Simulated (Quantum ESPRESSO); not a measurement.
Write the native input for Quantum ESPRESSO 7.5 that does the following.

| Property | Result |
| --- | --- |
| Task | single point |
| Functional | PBE |
| Potentials or basis | SSSP 1.3 efficiency PBE |
| Cutoff | 748 eV |
| Density cutoff | 5987 eV |
| k mesh | 7 × 7 × 7 |
| Occupations | fermi-dirac, width 0.05 eV |
| Spin | collinear spin, ferromagnetic start |
| Starting moments | [0.0, 1.0, 1.0, 1.0, 0.0] μB |
| Mixing beta | 0.3 |
| Most SCF iterations | 120 |
| SCF threshold | 1e-09 Ry |

The system is ZnNi3C.

```
CELL_PARAMETERS angstrom
3.76625 0.00000 0.00000
0.00000 3.76625 0.00000
0.00000 0.00000 3.76625
ATOMIC_POSITIONS crystal
Zn 0.00000 0.00000 0.00000
Ni 0.50000 0.00000 0.50000
Ni 0.50000 0.50000 0.00000
Ni 0.00000 0.50000 0.50000
C 0.50000 0.50000 0.50000
```

The cell comes from a database or a generator and needn't be the stable form of this composition.

These files were run (other wordings do the same):

pw.in

```
&CONTROL
  calculation = 'scf'
  prefix = 'pwscf'
  outdir = './tmp'
  pseudo_dir = './pseudo'
  tprnfor = .true.
  tstress = .true.
  disk_io = 'nowf'
/
&SYSTEM
  ibrav = 0
  nat = 5
  ntyp = 3
  ecutwfc = 55
  ecutrho = 440
  nbnd = 54
  occupations = 'smearing'
  smearing = 'fd'
  degauss = 0.00367493
  nspin = 2
  starting_magnetization(1) = 0
  starting_magnetization(2) = 0.0556
  starting_magnetization(3) = 0
/
&ELECTRONS
  conv_thr = 1d-09
  electron_maxstep = 120
  mixing_beta = 0.3
/
ATOMIC_SPECIES
Zn    65.3800 Zn_pbe_v1.uspp.F.UPF
Ni    58.6934 ni_pbe_v1.4.uspp.F.UPF
C     12.0110 C.pbe-n-kjpaw_psl.1.0.0.UPF
CELL_PARAMETERS angstrom
   3.7662530000    0.0000000000    0.0000000000
   0.0000000000    3.7662530000    0.0000000000
   0.0000000000    0.0000000000    3.7662530000
ATOMIC_POSITIONS crystal
Zn     0.0000000000    0.0000000000    0.0000000000
Ni     0.5000000000    0.0000000000    0.5000000000
Ni     0.5000000000    0.5000000000    0.0000000000
Ni     0.0000000000    0.5000000000    0.5000000000
C      0.5000000000    0.5000000000    0.5000000000
K_POINTS automatic
7 7 7 0 0 0
```

Potentials or basis: SSSP 1.3 efficiency PBE.

The run is started by

```console
$ OMP_NUM_THREADS=1 mpirun -n 2 pw.x -nk 2 -in pw.in > pw.out
```

Results of the run:

* Pressure: 0.7 GPa
* Band gap on the k mesh: none (metal or under the smearing width)
* Net moment: 0.00 μB per cell
* Absolute moment: 0.00 μB per cell
* Valence electrons inside the program's atomic spheres: Zn 18.70; Ni 15.25; C 2.86

Run time: 98 s on 2 MPI ranks on Arm Neoverse V1, with other jobs on the host, peak memory 0.44 GiB a rank.
